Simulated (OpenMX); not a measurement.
# AlAs (F-43m) in OpenMX: a series of runs, part 2 of 2

OpenMX 3.8.5.

## Step 3: Single point, LDA, 22.67 Å³/atom

File AlAs.dat:

```
System.CurrrentDirectory             ./
System.Name                          AlAs
DATA.PATH                            ./DFT_DATA13
level.of.stdout                      1
level.of.fileout                     0
Species.Number                       2
<Definition.of.Atomic.Species
  As  As7.0-s3p2d2           As_CA13
  Al  Al7.0-s2p2d1           Al_CA13
Definition.of.Atomic.Species>

Atoms.Number                         2
Atoms.SpeciesAndCoordinates.Unit     FRAC
<Atoms.SpeciesAndCoordinates
    1  As    0.7500000000    0.7500000000    0.7500000000   7.500  7.500
    2  Al    0.0000000000    0.0000000000    0.0000000000   1.500  1.500
Atoms.SpeciesAndCoordinates>

Atoms.UnitVectors.Unit               Ang
<Atoms.UnitVectors
     0.0000000000    2.8304000000    2.8304000000
     2.8304000000    0.0000000000    2.8304000000
     2.8304000000    2.8304000000    0.0000000000
Atoms.UnitVectors>

scf.XcType                           LDA
scf.SpinPolarization                 off
scf.ElectronicTemperature            580.226
scf.energycutoff                     500.0
scf.maxIter                          100
scf.EigenvalueSolver                 band
scf.Kgrid                            9 9 9
scf.Mixing.Type                      rmm-diisk
scf.Init.Mixing.Weight               0.05
scf.Min.Mixing.Weight                0.001
scf.Max.Mixing.Weight                0.3
scf.Mixing.History                   25
scf.Mixing.StartPulay                8
scf.criterion                        1.0e-8
MD.Type                              nomd
```

Potentials or basis: OpenMX 2013 LDA set, As7.0-s3p2d2, Al7.0-s2p2d1, fixed grid of 45 × 45 × 45 points.

The run is started by

```bash
openmx AlAs.dat -nt 1 > AlAs.std
```

The run converged. Its results:

| Property | Result |
| --- | --- |
| Free energy | -2951.4165 eV |
| Band gap on the k mesh | 1.51 eV, indirect (least direct gap 2.06 eV) |
| Mulliken charges | As -0.78; Al +0.78 e |

Caveat: the basis has few d functions beyond the semicore shells, which can make volumes several per cent too large; Mulliken charges move with the basis; an odd mesh through Γ misses points on the zone boundary, where band edges often lie; the basis of atomic orbitals isn't converged, which shifts pressures, moduli and gaps.

## Step 4: Single point, LDA, 22.22 Å³/atom (volume scaled by 0.98)

AlAs.dat, as its differences from that of step 3:

```diff
@@ -20,5 +20,5 @@
 <Atoms.UnitVectors
-     0.0000000000    2.8304000000    2.8304000000
-     2.8304000000    0.0000000000    2.8304000000
-     2.8304000000    2.8304000000    0.0000000000
+     0.0000000000    2.8114034545    2.8114034545
+     2.8114034545    0.0000000000    2.8114034545
+     2.8114034545    2.8114034545    0.0000000000
 Atoms.UnitVectors>
@@ -28,3 +28,2 @@
 scf.ElectronicTemperature            580.226
-scf.energycutoff                     500.0
 scf.maxIter                          100
@@ -40 +39,3 @@
 MD.Type                              nomd
+scf.Ngrid                            45 45 45
+scf.energycutoff                     500.0
```

The run is started by

```bash
openmx AlAs.dat -nt 1 > AlAs.std
```

Results (log left out):

```yaml
Free_energy: -2951.4159 eV
Band_gap_on_the_k_mesh: 1.47 eV, indirect (least direct gap 2.24 eV)
Mulliken_charges: As -0.80; Al +0.80 e
```

Caveat: the basis has few d functions beyond the semicore shells, which can make volumes several per cent too large; Mulliken charges move with the basis; an odd mesh through Γ misses points on the zone boundary, where band edges often lie; the basis of atomic orbitals isn't converged, which shifts pressures, moduli and gaps.

## Step 5: Single point, LDA, 23.13 Å³/atom (volume scaled by 1.02)

AlAs.dat, as its differences from that of step 4:

```diff
@@ -20,5 +20,5 @@
 <Atoms.UnitVectors
-     0.0000000000    2.8114034545    2.8114034545
-     2.8114034545    0.0000000000    2.8114034545
-     2.8114034545    2.8114034545    0.0000000000
+     0.0000000000    2.8491449171    2.8491449171
+     2.8491449171    0.0000000000    2.8491449171
+     2.8491449171    2.8491449171    0.0000000000
 Atoms.UnitVectors>
```

The run is started by

```bash
openmx AlAs.dat -nt 1 > AlAs.std
```

Results (log left out):

| Property | Result |
| --- | --- |
| Free energy | -2951.4089 eV |
| Band gap on the k mesh | 1.54 eV, indirect (least direct gap 1.89 eV) |
| Mulliken charges | As -0.77; Al +0.77 e |

Caveat: the basis has few d functions beyond the semicore shells, which can make volumes several per cent too large; Mulliken charges move with the basis; an odd mesh through Γ misses points on the zone boundary, where band edges often lie; the basis of atomic orbitals isn't converged, which shifts pressures, moduli and gaps.

## Step 6: Single point, LDA, 21.77 Å³/atom (volume scaled by 0.96)

AlAs.dat, as its differences from that of step 5:

```diff
@@ -20,5 +20,5 @@
 <Atoms.UnitVectors
-     0.0000000000    2.8491449171    2.8491449171
-     2.8491449171    0.0000000000    2.8491449171
-     2.8491449171    2.8491449171    0.0000000000
+     0.0000000000    2.7921466621    2.7921466621
+     2.7921466621    0.0000000000    2.7921466621
+     2.7921466621    2.7921466621    0.0000000000
 Atoms.UnitVectors>
```

Potentials or basis: OpenMX 2013 LDA set, As7.0-s3p2d2, Al7.0-s2p2d1, fixed grid of 45 × 45 × 45 points.

The run is started by

```bash
openmx AlAs.dat -nt 1 > AlAs.std
```

The run converged. Its results:

```yaml
Free_energy: -2951.4065 eV
Band_gap_on_the_k_mesh: 1.43 eV, indirect (least direct gap 2.42 eV)
Mulliken_charges: As -0.81; Al +0.81 e
```

Caveat: the basis has few d functions beyond the semicore shells, which can make volumes several per cent too large; Mulliken charges move with the basis; an odd mesh through Γ misses points on the zone boundary, where band edges often lie; the basis of atomic orbitals isn't converged, which shifts pressures, moduli and gaps.

## Step 7: Single point, LDA, 23.58 Å³/atom (volume scaled by 1.04)

AlAs.dat, as its differences from that of step 6:

```diff
@@ -20,5 +20,5 @@
 <Atoms.UnitVectors
-     0.0000000000    2.7921466621    2.7921466621
-     2.7921466621    0.0000000000    2.7921466621
-     2.7921466621    2.7921466621    0.0000000000
+     0.0000000000    2.8676463766    2.8676463766
+     2.8676463766    0.0000000000    2.8676463766
+     2.8676463766    2.8676463766    0.0000000000
 Atoms.UnitVectors>
```

The run is started by

```bash
openmx AlAs.dat -nt 1 > AlAs.std
```

It converged, with:

* Free energy: -2951.3936 eV
* Band gap on the k mesh: 1.58 eV, indirect (least direct gap 1.72 eV)
* Mulliken charges: As -0.76; Al +0.76 e

Caveat: the basis has few d functions beyond the semicore shells, which can make volumes several per cent too large; Mulliken charges move with the basis; an odd mesh through Γ misses points on the zone boundary, where band edges often lie; the basis of atomic orbitals isn't converged, which shifts pressures, moduli and gaps.

## Step 8: Single point, LDA, 21.31 Å³/atom (volume scaled by 0.94)

AlAs.dat, as its differences from that of step 7:

```diff
@@ -20,5 +20,5 @@
 <Atoms.UnitVectors
-     0.0000000000    2.8676463766    2.8676463766
-     2.8676463766    0.0000000000    2.8676463766
-     2.8676463766    2.8676463766    0.0000000000
+     0.0000000000    2.7726205221    2.7726205221
+     2.7726205221    0.0000000000    2.7726205221
+     2.7726205221    2.7726205221    0.0000000000
 Atoms.UnitVectors>
```

The run is started by

```bash
openmx AlAs.dat -nt 1 > AlAs.std
```

The run converged. Its results:

```
Free energy            : -2951.3865 eV
Band gap on the k mesh : 1.40 eV, indirect (least direct gap 2.61 eV)
Mulliken charges       : As -0.83; Al +0.83 e
```

Caveat: the basis has few d functions beyond the semicore shells, which can make volumes several per cent too large; Mulliken charges move with the basis; an odd mesh through Γ misses points on the zone boundary, where band edges often lie; the basis of atomic orbitals isn't converged, which shifts pressures, moduli and gaps.

## Step 9: Single point, LDA, 24.04 Å³/atom (volume scaled by 1.06)

AlAs.dat, as its differences from that of step 8:

```diff
@@ -20,5 +20,5 @@
 <Atoms.UnitVectors
-     0.0000000000    2.7726205221    2.7726205221
-     2.7726205221    0.0000000000    2.7726205221
-     2.7726205221    2.7726205221    0.0000000000
+     0.0000000000    2.8859121326    2.8859121326
+     2.8859121326    0.0000000000    2.8859121326
+     2.8859121326    2.8859121326    0.0000000000
 Atoms.UnitVectors>
```

Potentials or basis: OpenMX 2013 LDA set, As7.0-s3p2d2, Al7.0-s2p2d1, fixed grid of 45 × 45 × 45 points.

The run is started by

```bash
openmx AlAs.dat -nt 1 > AlAs.std
```

The run converged. Its results:

- Free energy: -2951.3719 eV
- Band gap on the k mesh: 1.56 eV, direct
- Mulliken charges: As -0.74; Al +0.74 e

Caveat: the basis has few d functions beyond the semicore shells, which can make volumes several per cent too large; Mulliken charges move with the basis; an odd mesh through Γ misses points on the zone boundary, where band edges often lie; the basis of atomic orbitals isn't converged, which shifts pressures, moduli and gaps.

## Step 10: Equation of state, LDA

Potentials or basis: OpenMX 2013 LDA set, As7.0-s3p2d2, Al7.0-s2p2d1, fixed grid of 45 × 45 × 45 points.

This step only gathers the single runs of the series.

What came out:

* Equilibrium volume: 22.47 Å³/atom
* Bulk modulus: 76 GPa
* Pressure derivative of the bulk modulus: 4.3 (rough: it moves with the points fitted)

Energy against volume, from the lowest point:
```csv
volume (Å³/atom),energy (meV/atom)
21.314,15.01
21.768,5.00
22.221,0.28
22.675,0.00
23.128,3.80
23.582,11.43
24.035,22.32
```

Caveat: the basis has few d functions beyond the semicore shells, which can make volumes several per cent too large; volumes in these bases differ from converged ones by about 1 %, for some elements by several; the basis of atomic orbitals isn't converged, which shifts pressures, moduli and gaps. Zero-point motion and thermal expansion aren't in these numbers.
